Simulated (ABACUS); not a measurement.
# AlP (F-43m) in ABACUS: further runs, part 2 of 2

ABACUS 3.10.1. The steps go on from the part before.

## Step 3: Equation of state, PBEsol, 19.03 Å³/atom (volume scaled by 0.94)

INPUT

```
INPUT_PARAMETERS
suffix              AlP
calculation         scf
basis_type          pw
pseudo_dir          ./
symmetry            1
dft_functional      pbesol
ecutwfc             44
pseudo_rcut         10
nspin               1
nbands              8
ks_solver           dav
smearing_method     fd
smearing_sigma      0.00367493
scf_thr             1e-08
scf_nmax            100
mixing_type         broyden
mixing_beta         0.7
cal_force           1
cal_stress          1
kpar                4
```

STRU

```
ATOMIC_SPECIES
P 30.9738 P.upf
Al 26.9815 Al.upf

LATTICE_CONSTANT
1.8897261246

LATTICE_VECTORS
0.0000000000 2.6698619393 2.6698619393
2.6698619393 0.0000000000 2.6698619393
2.6698619393 2.6698619393 0.0000000000

ATOMIC_POSITIONS
Cartesian

P
0.0
1
4.0047929090 4.0047929090 4.0047929090 1 1 1

Al
0.0
1
0.0000000000 0.0000000000 0.0000000000 1 1 1
```

KPT

```
K_POINTS
0
Gamma
6 6 6 0 0 0
```

Potentials or basis: PseudoDojo NC SR 0.4.1 PBE standard, plane waves.

Command:

```sh
> OMP_NUM_THREADS=1 mpirun -np 4 abacus > log
```

running log:

```text
ABACUS v3.10.1

               Atomic-orbital Based Ab-initio Computation at UStc

 ------------------------------------------------------------------------------------

 READING GENERAL INFORMATION
                           global_out_dir = OUT.AlP/
                           global_in_card = INPUT
                               pseudo_dir = ./
                              orbital_dir =
                                    DSIZE = 4
                                    GSIZE = 1

 READING UNITCELL INFORMATION
                                    ntype = 2
                  lattice constant (Bohr) = 1.88973
              lattice constant (Angstrom) = 1

 READING ATOM TYPE 1
[... 355 lines left out ...]
       6        10.2663    5.05549e-37
       7        10.2663    5.05549e-37
       8        10.2663    5.05549e-37
[... 21 lines left out ...]
 4/4 kpoint (Cartesian) = 0.093638 0.093638 0.093638 (1260 pws)
       1       -4.39332      0.0370370
       2      -0.225424      0.0370370
       3        4.87521      0.0370370
       4        4.87521      0.0370370
       5        8.63992    2.70535e-22
       6        10.4197    9.39424e-38
       7        10.4197    9.39424e-38
       8        13.9188    3.80490e-68

------------------------------------------------------------------------------------------
 TOTAL-FORCE (eV/Angstrom)
------------------------------------------------------------------------------------------
                        P1         0.0000000000         0.0000000000         0.0000000000
                       Al1         0.0000000000         0.0000000000         0.0000000000
------------------------------------------------------------------------------------------

----------------------------------------------------------------
 TOTAL-STRESS (KBAR)
----------------------------------------------------------------
        80.1011370966         0.0000000000        -0.0000000000
         0.0000000000        80.1011370966        -0.0000000000
         0.0000000000        -0.0000000000        80.1011370966
----------------------------------------------------------------
 TOTAL-PRESSURE: 80.101137 KBAR

 --------------------------------------------
 !FINAL_ETOT_IS -252.0845212914489082 eV
 --------------------------------------------
```

Results:

| Quantity | Value |
| --- | --- |
| Free energy | -252.0845 eV |
| Pressure | 8.0 GPa |
| Band gap on the k mesh | 1.27 eV, indirect (least direct gap 3.55 eV) |

Caveat: the potentials were made for another functional, which shifts forces and pressure.

## Step 4: Equation of state, PBEsol, 19.84 Å³/atom (volume scaled by 0.98)

INPUT is that of step 3.

STRU

```
ATOMIC_SPECIES
P 30.9738 P.upf
Al 26.9815 Al.upf

LATTICE_CONSTANT
1.8897261246

LATTICE_VECTORS
0.0000000000 2.7072075025 2.7072075025
2.7072075025 0.0000000000 2.7072075025
2.7072075025 2.7072075025 0.0000000000

ATOMIC_POSITIONS
Cartesian

P
0.0
1
4.0608112538 4.0608112538 4.0608112538 1 1 1

Al
0.0
1
0.0000000000 0.0000000000 0.0000000000 1 1 1
```

KPT is that of step 3.

Command:

```sh
> OMP_NUM_THREADS=1 mpirun -np 4 abacus > log
```

The run converged. Its results:

```yaml
Free_energy: -252.1419 eV
Pressure: 3.5 GPa
Band_gap_on_the_k_mesh: 1.36 eV, indirect (least direct gap 3.37 eV)
```

Caveat: the potentials were made for another functional, which shifts forces and pressure.

## Step 5: Equation of state, PBEsol, 20.65 Å³/atom (volume scaled by 1.02)

INPUT is that of step 4.

STRU

```
ATOMIC_SPECIES
P 30.9738 P.upf
Al 26.9815 Al.upf

LATTICE_CONSTANT
1.8897261246

LATTICE_VECTORS
0.0000000000 2.7435501949 2.7435501949
2.7435501949 0.0000000000 2.7435501949
2.7435501949 2.7435501949 0.0000000000

ATOMIC_POSITIONS
Cartesian

P
0.0
1
4.1153252924 4.1153252924 4.1153252924 1 1 1

Al
0.0
1
0.0000000000 0.0000000000 0.0000000000 1 1 1
```

KPT is that of step 4.

Command:

```sh
> OMP_NUM_THREADS=1 mpirun -np 4 abacus > log
```

Hardware: 4 MPI ranks of AMD EPYC 7R43 (Zen 3), shared host.

It converged, with:

```yaml
Free_energy: -252.1580 eV
Pressure: -0.2 GPa
Band_gap_on_the_k_mesh: 1.44 eV, indirect (least direct gap 3.04 eV)
```

Caveat: the potentials were made for another functional, which shifts forces and pressure.

## Step 6: Equation of state, PBEsol, 21.46 Å³/atom (volume scaled by 1.06)

INPUT is that of step 5.

STRU

```
ATOMIC_SPECIES
P 30.9738 P.upf
Al 26.9815 Al.upf

LATTICE_CONSTANT
1.8897261246

LATTICE_VECTORS
0.0000000000 2.7789547475 2.7789547475
2.7789547475 0.0000000000 2.7789547475
2.7789547475 2.7789547475 0.0000000000

ATOMIC_POSITIONS
Cartesian

P
0.0
1
4.1684321212 4.1684321212 4.1684321212 1 1 1

Al
0.0
1
0.0000000000 0.0000000000 0.0000000000 1 1 1
```

KPT is that of step 5.

Potentials or basis: PseudoDojo NC SR 0.4.1 PBE standard, plane waves.

Command:

```sh
> OMP_NUM_THREADS=1 mpirun -np 4 abacus > log
```

It converged, with:

```yaml
Free_energy: -252.1402 eV
Pressure: -3.2 GPa
Band_gap_on_the_k_mesh: 1.51 eV, indirect (least direct gap 2.73 eV)
```

Caveat: the potentials were made for another functional, which shifts forces and pressure.

## Step 7: Equation of state, PBEsol

No new run: the results of the series are fitted here.

Results:

```yaml
Equilibrium_volume: 20.60 Å³/atom
Bulk_modulus: 86 GPa
Pressure_derivative_of_the_bulk_modulus: "4.1 (rough: it moves with the points fitted)"
```

Energy against volume, from the lowest point:
```tsv
volume (Å³/atom)	energy (meV/atom)
19.031	36.73
19.841	8.02
20.651	0.00
21.461	8.90
```

Caveat: the potentials were made for another functional, which shifts forces and pressure. Zero-point motion and thermal expansion aren't in these numbers.

## Step 8: Comparison with measurements

Step 2. Against the measured gap of AlP, 2.505 eV (indirect; 4.2 K; a printed reference work, data compilation), the calculated 1.40 eV is off by -1.10 eV. The value is that of PBEsol, without temperature or zero-point motion. Semilocal functionals fall short of measured gaps as a rule.
